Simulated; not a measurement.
# Te2Ru: densities and their differences, part 2 of 3

Aim: see in Te2Ru how the density differs from that of free atoms, which states sit where, where a hole goes, how the density follows a moved atom, how expansion changes the bonding charge and how the functional moves the density. The geometry is as listed and is not relaxed.

DFT PBE, scalar-relativistic, plane waves, PAW. The steps go on from the part before.

## Step 5: Removing 0.1 electron a cell

A uniform background keeps the cell neutral, and the atoms stay fixed.

input.yaml

```yaml
crystal:
  lattice:
    - [5.2915, 0.0, 0.0]
    - [0.0, 6.4043, 0.0]
    - [0.0, 0.0, 4.0118]
  atoms:
    - { symbol: Te, position: [0.2181, 0.3676, 0.0] }
    - { symbol: Te, position: [0.7819, 0.6324, 0.0] }
    - { symbol: Te, position: [0.7181, 0.1324, 0.5] }
    - { symbol: Te, position: [0.2819, 0.8676, 0.5] }
    - { symbol: Ru, position: [0.0, 0.0, 0.0] }
    - { symbol: Ru, position: [0.5, 0.5, 0.5] }
total_charge: 0.1
basis:
  ecutwfc: 420
  fft_grid_basis: typed
kpoints:
  mp_grid: { grid: [6, 4, 6] }
hamiltonian:
  xc: pbe
scf:
  occupations: { method: gaussian, width: 0.05 }
output:
  forces: true
  stress: true
  eigenvalues: true
  bader: true
  write_density: true
  volumetric_format: npy
```

Started as:

```
$ dft run input.yaml --threads 2 --pin off --max-ram 4096MiB --backend cpu --events-out ev --progress --plain --runs-dir out
```

Log:

```text
Warning: RAYON_NUM_THREADS=2 ignored (pool sized by the plan → 2); use --threads N
Engine: dft, x86_64-unknown-linux-gnu
Pseudopotentials: kind: paw
Pseudopotential: Te, paw, valence charge 16, recommended cutoff 420 eV (normal), Te.paw
Pseudopotential: Ru, paw, valence charge 16, recommended cutoff 420 eV (normal), Ru.paw
Functional definition: PBE
  parameter kappa = 0.804
  parameter beta = 0.06672455060314922
  exchange = pbe_x(kappa = kappa, mu = beta*pi^2/3)
  correlation = pbe_c(beta = beta)
Crystal: 6 atoms, lattice volume = 135.953 Å³
Basis set: ecut = 420 eV, 2665 PW (Γ), exchange–correlation on 72×90×54 points (8 copies of the dense FFT grid, shifted against one another)
Bands: 58, of which v1, the nominal top of the filled ones, is band 48 counted from 1 (47 counted from 0)
Symmetry: 8 space group operations
Space group: Pnnm (ITA 58), of the structure as read, at distance tolerance 5.1e-5 Å
k-points: 48 of 144
Non-local potential: Te, projectors of the file, l = 0: 2, l = 1: 2, l = 2: 2, l = 3: 2
Non-local potential: Ru, projectors of the file, l = 0: 3, l = 1: 2, l = 2: 2, l = 3: 1
PAW form: soft (Blöchl's): semilocal exchange-correlation on the pseudo side does not see the compensation charge
PAW one-centre angular grid: Te, 590 points (default); XC on 64 Gauss nodes
PAW one-centre angular grid: Ru, 590 points (default); XC on 64 Gauss nodes
Initial density: superposition of atomic densities (neutral atoms scaled as one to the charged cell's electrons: chi_scale 0, normalization atom), corrected by the library's trained network
Initial wavefunctions: pseudopotential atomic-orbital guess
Functional: x = pbe(κ = 0.804, μ = 0.2195149727645171), c = pbe(β = 0.06672455060314922)
SCF iter   1: F=—  HF=-39680.435553 eV  |F-HF|=—  |Δ(HF+E_count)|=         —  Δρ=5.67e-3  dr2=3.37e-2  ethr=1.77e-3  ⟨swp⟩=6.8  Hψ=10559  notcnv=0  defer=12
preconditioner: auto → Resta (q_TF=auto, 2.574 Å⁻¹)  ε∞=6.8  [insulator: Δε(μ)=0.078 eV  Ē_g=8.346 eV  σ=0.050 eV  W_gap=0.71  n_scr=42 (ndim 8)  ℏωp=20.1 eV  f_vac=0.007  D(μ)=1.23/eV (n_scr^D=4)  ε∞_Penn≈6.8]
SCF iter   2: F=—  HF=-39680.430644 eV  |F-HF|=—  |Δ(HF+E_count)|=   4.91e-3  Δρ=2.60e-3  dr2=6.43e-3  ethr=3.51e-5  ⟨swp⟩=2.0  Hψ=4260  notcnv=0  defer=77
SCF iter   3: F=—  HF=-39680.429938 eV  |F-HF|=—  |Δ(HF+E_count)|=   7.07e-4  Δρ=4.65e-4  dr2=2.42e-4  ethr=6.71e-6  ⟨swp⟩=2.1  Hψ=3510  notcnv=0  defer=38
automatic band count: iteration 3 solves 57 bands in place of 58: the levels show a gap, and the empty bands left out lie too high to hold charge; the band table lists the bands solved (type scf.n_extra_bands for more)
SCF iter   4: F=—  HF=-39680.429965 eV  |F-HF|=—  |Δ(HF+E_count)|=   2.71e-5  Δρ=7.88e-5  dr2=9.12e-6  ethr=2.52e-7  ⟨swp⟩=2.3  Hψ=4818  notcnv=0  defer=38
SCF iter   5: F=—  HF=-39680.429964 eV  |F-HF|=—  |Δ(HF+E_count)|=   6.03e-7  Δρ=2.63e-5  dr2=1.30e-6  ethr=9.51e-9  ⟨swp⟩=2.8  Hψ=4901  notcnv=0  defer=38
SCF iter   6: F=—  HF=-39680.429965 eV  |F-HF|=—  |Δ(HF+E_count)|=   4.91e-7  Δρ=8.12e-6  dr2=1.26e-7  ethr=1.35e-9  ⟨swp⟩=2.1  Hψ=3647  notcnv=0  defer=38
SCF iter   7: F=-39680.429965 eV  HF=-39680.429965 eV  |F-HF|=1.00e-8  |Δ(HF+E_count)|=   9.37e-8  Δρ=2.22e-6  dr2=7.67e-9  ethr=1.04e-10  ⟨swp⟩=9.5  Hψ=10667  notcnv=0
SCF 1 converged in 7 iterations: F = -39680.429965 eV  dr2 = 7.67e-9
SCF converged after 7 iterations
Free energy (F): -39680.429965 eV
Harris-Foulkes:  -39680.429965 eV  (|F-HF|=1.00e-8)
Internal energy: -39680.428346 eV  (E = F + TS)
E sigma→0 (E₀):  -39680.429155 eV
Entropy (-TS):   -0.001619 eV (-0.270 meV/atom)
Fermi energy:    14.013818 eV
--- Per-component energies (eV) ---
  E_band       = -1119.087133
  E_kinetic    = 1760.571788
  E_local      = -7708.581211  (includes V_loc(G=0)·N_el)
  E_nonlocal   = -549.810277
  E_hartree    = 4124.329940
  E_xc         = -880.423802
  E_vxc        = -898.428804  (∫ρ·V_xc dr)
  E_paw        = -25576.588730  (= ΣΔE_a)
  E_vpaw       = -1971.496752  (= ΣTr[D̂ρ^β])
  E_aug_tail   = -0.001000  (compensation charges beyond the density's cutoff)
  E_ewald      = -10849.925054
  E_smearing   = -0.001619  (= −TS)
  E_closure    = 0.000000  (closes the sum)
  E_deformation_potential = 1.963992  (in the stress; not in F)
  Σ components = -39680.429965   (vs F -39680.429965, Δ=0.00e0)
--- Forces (eV/Å), atoms counted from 1 ---
  atom   1  Te     0.10473148    -0.13157574    -0.00000000
  atom   2  Te    -0.10473148     0.13157574     0.00000000
  atom   3  Te     0.10473148     0.13157574     0.00000000
  atom   4  Te    -0.10473148    -0.13157574    -0.00000000
  atom   5  Ru     0.00000000     0.00000000     0.00000000
  atom   6  Ru     0.00000000     0.00000000    -0.00000000
  max |Σ_I F_I| component: 2.78e-17 eV/Å
--- Stress (GPa, compression-positive) ---
        4.155393      -0.000000       0.000000
       -0.000000       3.836702      -0.000000
        0.000000      -0.000000       3.477870
  P = ⅓ Tr σ = 3.8233 GPa (38.233 kbar)
--- Band table (eV; the first three rows and the last of 48) ---
  k-point 0: bands = ["-58.0062", "-58.0061", "-28.1303", "-28.1274", "-28.0590", "-28.0553", "-28.0302", "-28.0294", "-23.2899", "-23.2859", "-23.2191", "-23.2137", "-23.2068", "-23.1962", "-23.1961", "-23.1916", "-23.1875", "-23.1820", "-23.1786", "-23.1740", "-23.1112", "-23.1077", "-23.1069", "-23.1022", "-23.0926", "-23.0917", "-23.0902", "-23.0895", "0.2224", "2.1011", "3.2742", "3.8520", "7.6738", "8.6756", "9.2241", "10.2767", "10.3728", "10.4586", "10.8576", "11.0320", "11.6992", "12.3432", "12.4725", "12.6506", "12.7119", "12.8652", "13.4216", "13.6584", "15.2619", "15.3456", "16.7613", "17.5633", "17.9878", "18.2320", "18.5275", "18.8486", "20.0990"]
  k-point 1: bands = ["-58.0062", "-58.0061", "-28.1300", "-28.1275", "-28.0596", "-28.0564", "-28.0304", "-28.0298", "-23.2888", "-23.2855", "-23.2191", "-23.2143", "-23.2074", "-23.1978", "-23.1948", "-23.1914", "-23.1879", "-23.1829", "-23.1775", "-23.1735", "-23.1101", "-23.1063", "-23.1052", "-23.1013", "-23.0955", "-23.0949", "-23.0894", "-23.0893", "0.4204", "2.1276", "3.3236", "3.8153", "7.9481", "8.7634", "9.3811", "9.6333", "10.0750", "10.2698", "10.8107", "11.4800", "11.5933", "11.7242", "12.2896", "12.5010", "12.6294", "12.6553", "13.6531", "13.9396", "15.3917", "15.5247", "16.3353", "17.0494", "17.0999", "17.5270", "19.0908", "19.2061", "19.6547"]
  k-point 2: bands = ["-58.0061", "-58.0060", "-28.1293", "-28.1278", "-28.0605", "-28.0587", "-28.0308", "-28.0304", "-23.2864", "-23.2847", "-23.2187", "-23.2158", "-23.2077", "-23.2018", "-23.1925", "-23.1910", "-23.1882", "-23.1850", "-23.1751", "-23.1729", "-23.1075", "-23.1054", "-23.1015", "-23.1013", "-23.1000", "-23.0990", "-23.0892", "-23.0886", "0.9541", "2.0489", "3.4442", "3.7173", "8.5496", "8.7873", "9.3476", "9.5282", "9.6443", "10.0675", "10.1982", "10.8192", "11.0348", "12.0501", "12.4579", "12.5395", "12.5592", "12.7636", "13.5158", "13.5334", "15.2309", "15.5867", "15.7620", "16.3482", "16.4406", "16.7496", "18.4894", "19.7096", "20.5525"]
  k-point 47: bands = ["-58.0060", "-58.0060", "-28.1285", "-28.1285", "-28.0604", "-28.0604", "-28.0309", "-28.0309", "-23.2852", "-23.2852", "-23.2209", "-23.2209", "-23.2024", "-23.2024", "-23.1887", "-23.1887", "-23.1872", "-23.1872", "-23.1764", "-23.1764", "-23.1071", "-23.1071", "-23.1016", "-23.1016", "-23.0953", "-23.0953", "-23.0913", "-23.0913", "2.0297", "2.0297", "3.0837", "3.0837", "8.2259", "8.2259", "8.2791", "8.2791", "10.4779", "10.4779", "11.1250", "11.1250", "12.1844", "12.1844", "12.2262", "12.2262", "13.0389", "13.0389", "13.2904", "13.2904", "15.3859", "15.3859", "16.3084", "16.3084", "16.8074", "16.8074", "19.6079", "19.6079", "19.6385"]
--- Bader charges: 6 sites ---
  site symbol  charge [e]  shift [e]
     0     Te      0.0901     0.0010
     1     Te      0.0901     0.0010
     2     Te      0.0901     0.0010
     3     Te      0.0901     0.0010
     4     Ru     -0.1302     0.0019
     5     Ru     -0.1301     0.0019
  estimated error of the sums over rays = 7.2e-4 e
```

Run time: 44 s. Hardware: 2 threads of Intel Xeon Platinum 8259CL at 2.50GHz (Skylake/Cascade Lake), shared host; peak memory 0.64 GiB.

Change of density for each electron removed.

Density after less before, for each carrier, in a lattice plane of the grid's cell (edges 5.29 and 6.40 Å, at 0.000 of the third edge), which holds Te and Ru.

Values in 10⁻³ per Å³, 12 rows by 10 columns:
```
 32.96  -8.99  -3.19  -2  -1.93  -1.72  -2.33  -3.20  -0.98  13.61
  1.79  -1.73  -2.20  -1.82  -1.91  -2.21  -3.44  -4.59  -3.20  -0.69
 -4.11  -2.88  -1.96  -1.62  -1.80  -2.92  -5.20  -4.43  -2.30  -3.19
 -4.97  -2.95  -1.97  -1.73  -1.93  -3  -3.98   0.36  -5.74  -3.07
 -3.72  -3.18  -3.23  -2.87  -2.09  -1.97  -1.48   1.95  -1.13  -1.85
 -2.82  -2.95  -2.73  -2.17  -1.62  -1.29  -1.62  -2.17  -2.73  -2.95
 -3.72  -1.85  -1.13   1.95  -1.48  -1.97  -2.09  -2.87  -3.23  -3.18
 -4.97  -3.07  -5.74   0.36  -3.98  -3  -1.93  -1.73  -1.97  -2.95
 -4.11  -3.19  -2.30  -4.43  -5.20  -2.92  -1.80  -1.62  -1.96  -2.88
  1.79  -0.69  -3.20  -4.59  -3.44  -2.21  -1.91  -1.82  -2.20  -1.73
 32.96  13.61  -0.98  -3.20  -2.33  -1.72  -1.93  -2  -3.19  -8.99
-17.50  17.07  -0.87  -2.48  -2.03  -1.58  -2.03  -2.48  -0.87  17.07
```
Columns run along the first of these edges and rows up along the second, over one cell in 10 and 12 even steps from the bottom left corner. Atoms in the plane (fractional): Te at (0.22, 0.37), Te at (0.78, 0.63), Ru at (0.00, 0.00).

On which atoms does the carrier sit?

In space (atomic cells sized by Bader volumes, not orbital character) the change of density that the hole brings, screening included, divides as Te about 80 % and Ru about 20 %; this need not match the band edge's orbital character.
Outside the cores it is densest at the edge of the Te core regions.
There is almost no counter-flow of charge.

## Step 6: Moving Te1 by 0.15 Å

The shift is (0.019, -0.063, 0.135) Å; all periodic copies of the atom move with it.

input.yaml

```yaml
crystal:
  lattice:
    - [5.2915, 0.0, 0.0]
    - [0.0, 6.4043, 0.0]
    - [0.0, 0.0, 4.0118]
  atoms:
    - { symbol: Te, position: [0.221727608, 0.3576980338, 0.0335444408] }
    - { symbol: Te, position: [0.7819, 0.6324, 0.0] }
    - { symbol: Te, position: [0.7181, 0.1324, 0.5] }
    - { symbol: Te, position: [0.2819, 0.8676, 0.5] }
    - { symbol: Ru, position: [0.0, 0.0, 0.0] }
    - { symbol: Ru, position: [0.5, 0.5, 0.5] }
basis:
  ecutwfc: 420
  fft_grid_basis: typed
kpoints:
  mp_grid: { grid: [6, 4, 6] }
hamiltonian:
  xc: pbe
scf:
  occupations: { method: gaussian, width: 0.05 }
output:
  forces: true
  stress: true
  eigenvalues: true
  bader: true
  write_density: true
  volumetric_format: npy
```

Started as:

```
$ dft run input.yaml --threads 2 --pin off --max-ram 4096MiB --backend cpu --events-out ev --progress --plain --runs-dir out
```

Log, shortened:

```text
Warning: RAYON_NUM_THREADS=2 ignored (pool sized by the plan → 2); use --threads N
[...]
[... 4 set-up lines as earlier in the session ...]
[...]
Crystal: 6 atoms, lattice volume = 135.953 Å³
[...]
        3.986504       0.731353       1.266433
        0.731352       4.443004       0.839697
        1.266433       0.839697       4.201951
  P = ⅓ Tr σ = 4.2105 GPa (42.105 kbar)
--- Band table (eV; the first three rows and the last of 76) ---
[...]
--- Bader charges: 6 sites ---
  site symbol  charge [e]  shift [e]
     0     Te      0.0760     0.0011
     1     Te      0.0588     0.0009
     2     Te      0.0722     0.0009
     3     Te      0.0737     0.0010
     4     Ru     -0.1444     0.0020
     5     Ru     -0.1363     0.0019
  estimated error of the sums over rays = 7.2e-4 e
```

It took 62 s on 2 threads of Intel Xeon Platinum 8259CL at 2.50GHz (Skylake/Cascade Lake), shared host; peak memory 0.71 GiB.

Change of the density less the rigid motion of the neutral atom's own density.

About 0.12 e is rearranged in the cell. The largest gain outside the cores, 0.02 e/Å³, lies at the edge of the Te core regions, and the largest loss, 0.02 e/Å³, 1.2 Å from a Ru nucleus.

The force on it changes by 1.47 eV/Å along the move, against it: a stiffness of about 9.8 eV/Å² for this sublattice shift.

## Step 7: The cell at 120 % of its volume

Fractional coordinates and the k mesh are kept.

input.yaml

```yaml
crystal:
  lattice:
    - [5.6230578188, 0.0, 0.0]
    - [0.0, 6.8055842746, 0.0]
    - [0.0, 0.0, 4.2631736478]
  atoms:
    - { symbol: Te, position: [0.2181, 0.3676, 0.0] }
    - { symbol: Te, position: [0.7819, 0.6324, 0.0] }
    - { symbol: Te, position: [0.7181, 0.1324, 0.5] }
    - { symbol: Te, position: [0.2819, 0.8676, 0.5] }
    - { symbol: Ru, position: [0.0, 0.0, 0.0] }
    - { symbol: Ru, position: [0.5, 0.5, 0.5] }
basis:
  ecutwfc: 420
  fft_grid_basis: typed
kpoints:
  mp_grid: { grid: [6, 4, 6] }
hamiltonian:
  xc: pbe
scf:
  occupations: { method: gaussian, width: 0.05 }
output:
  forces: true
  stress: true
  eigenvalues: true
  bader: true
  write_density: true
  volumetric_format: npy
  elf: true
```

Started as:

```
$ dft run input.yaml --threads 2 --pin off --max-ram 4096MiB --backend cpu --events-out ev --progress --plain --runs-dir out
```

Log, shortened:

```text
Warning: RAYON_NUM_THREADS=2 ignored (pool sized by the plan → 2); use --threads N
[...]
[... 4 set-up lines as earlier in the session ...]
[...]
Crystal: 6 atoms, lattice volume = 163.144 Å³
[...]
        0.000000     -11.436254       0.000000
        0.000000       0.000000     -11.360730
  P = ⅓ Tr σ = -11.0660 GPa (-110.660 kbar)
--- Band table (eV; the first three rows and the last of 48) ---
[...]
--- Bader charges: 6 sites ---
  site symbol  charge [e]  shift [e]
     0     Te     -0.0091     0.0003
     1     Te     -0.0091     0.0003
     2     Te     -0.0091     0.0003
     3     Te     -0.0091     0.0003
     4     Ru      0.0183     0.0006
     5     Ru      0.0183     0.0006
  estimated error of the sums over rays = 4.1e-4 e
```

It took 43 s on 2 threads of Intel Xeon Platinum 8259CL at 2.50GHz (Skylake/Cascade Lake), shared host; peak memory 0.69 GiB.

Deformation density at this volume.

Deformation density in a lattice plane of the grid's cell (edges 5.62 and 6.81 Å, at 0.000 of the third edge), which holds Te and Ru.

Ten even steps from '0' (-330.81 × 10⁻³ e/Å³) to '9' (261.45 × 10⁻³ e/Å³):
```
49866555555555556540
48766555555555566530
56655555555555566655
66555555555555556666
65555555555544455666
55555555555544555555
55555555555544555544
55555555555544555545
66554455555554555555
66554445555555444556
65555554555555544556
55455554455555555555
54455554455555555555
55555554455555555555
66665544455555555555
66666555555555555556
55566655555555555566
40356655555555556678
40456555555555556689
36976555555555556796
```
Columns run along the first of these edges and rows up along the second, over one cell in 20 and 20 even steps from the bottom left corner. Atoms in the plane (fractional): Te at (0.22, 0.37), Te at (0.78, 0.63), Ru at (0.00, 0.00).

Ru–Te (2.79 Å): Δρ is +0.07 e/Å³ at the midpoint. Te–Te (3.04 Å): Δρ is +0.06 e/Å³ at the midpoint. Outside the cores the largest gain is 0.08 e/Å³, 1.2 Å from a Te nucleus, and the largest loss 0.14 e/Å³, at the edge of the Ru core regions. The rearranged charge, half the integral of |Δρ|, is about 0.30 e an atom. Bader charges: Te −0.01 and Ru +0.02 e.

(Continued in part 3 of 3.)
